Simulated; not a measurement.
The elements of this relaxed crystal are hidden behind letters.

```
lattice vectors (Å)
   4.2557    0.0000    0.0000
  -2.1278    3.6855    0.0000
   0.0000    0.0000    6.8649
fractional positions
X 0.6667 0.3333 0.4981
X 0.3333 0.6667 0.9981
Z 0.6667 0.3333 0.8769
Z 0.3333 0.6667 0.3769
```

The calculation used an electronic-structure code, DFT PBE, scalar-relativistic, plane waves, PAW. The final run on the 4-atom cell used 420 eV, a Γ-centred 6×6×4 mesh, 0.02 eV smearing and no spin polarisation.

| Quantity | Value |
| --- | --- |
| Space group | P6_3mc (No. 186) |
| Conventional cell | a = 4.256 Å, c = 6.865 Å |
| Volume per atom | 26.92 Å³ |
| Density | 3.19 g/cm³ |
| Energy over the elements | −1.261 eV/atom |
| Gap on the 6×6×4 mesh of the 4-atom cell | 2.56 eV |

Energies are uncorrected and count from the elements' standard states at the same level.

Task: X is an s-block element of period 3 and Z is a p-block element of period 4. Which elements are they?

Result: X = Mg, Z = Se, so the formula is MgSe, here in the wurtzite type. Density times volume gives a mean mass of 3.19 × 26.92/1.6605 = 51.7 u per atom, and this set has 51.6 u. Around Mg lie 4 Se at 2.59–2.60 Å; Se has 4 Mg at 2.59–2.60 Å. Other sets within the hints have nearly the same mass, so mass alone doesn't settle it; this one was computed.

Kohn–Sham gaps at this level usually fall short of measured ones. A structure relaxed within its symmetry needn't be a true minimum.

Wall-clock times with 4 atoms in the input, where recorded: PBE single point, 3 s; PBE cell relaxation, 11 s. They ran on one thread of AMD EPYC 9B14 (Zen 4). Launch command: `dft run input.yaml --threads 1 --pin off --max-ram 2560MiB --backend cpu --events-out ev --progress --plain --runs-dir out`. This isn't a like-for-like benchmark. The hosts were shared with other jobs. The program was a development build.
